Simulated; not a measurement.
**InP: one input, then a changed one**

The cell comes from COD entry 1538565, which wasn't checked; take it as a given geometry. The listed cell was then made from it by scaling, straining or moving an atom.

First run: DFT, PBE, PAW with the program's default frozen-core files, scalar-relativistic.

Command: `dft run input.yaml --threads 1 --pin off --max-ram 2048MiB --backend cpu --events-out ev --progress --plain --runs-dir out` The run took 13 s on 1 thread of Arm Neoverse V2 (shared host), peak memory 0.47 GiB.

```yaml
crystal:
  lattice:
    - [0.0, 2.855, 2.855]
    - [2.855, 0.0, 2.855]
    - [2.855, 2.855, 0.0]
  atoms:
    - { symbol: In, position: [0.0, 0.0, 0.0123835377] }
    - { symbol: P, position: [0.5, 0.5, 0.5] }
kpoints:
  mp_grid: { grid: [11, 11, 11] }
scf:
  occupations: { method: fermi_dirac, width: 0.03 }
hamiltonian:
  xc: pbe
  pseudopotentials: { kind: paw }
output:
  forces: true
  stress: true
  eigenvalues: true
  efg: { contact_densities: true }
```

Result: converged; pressure -5.32 GPa; largest force 0.044 eV/Å; no gap on the k mesh; 7 SCF iterations.

No spin–orbit coupling, which matters for the heavy atoms here.

The input is then changed:

```diff
@@ -10,8 +10,9 @@
   mp_grid: { grid: [11, 11, 11] }
 scf:
-  occupations: { method: fermi_dirac, width: 0.03 }
+  occupations: { method: cold, width: 0.01 }
 hamiltonian:
   xc: pbe
   pseudopotentials: { kind: paw }
+  dispersion: d3bjatm
 output:
   forces: true
@@ -19,3 +20,4 @@
   eigenvalues: true
   efg: { contact_densities: true }
+accuracy: medium
```

(1) Predict the outcome of the changed run.

Answers

(1) It converged; pressure -7.55 GPa; largest force 0.042 eV/Å; no gap on the k mesh; 7 SCF iterations.
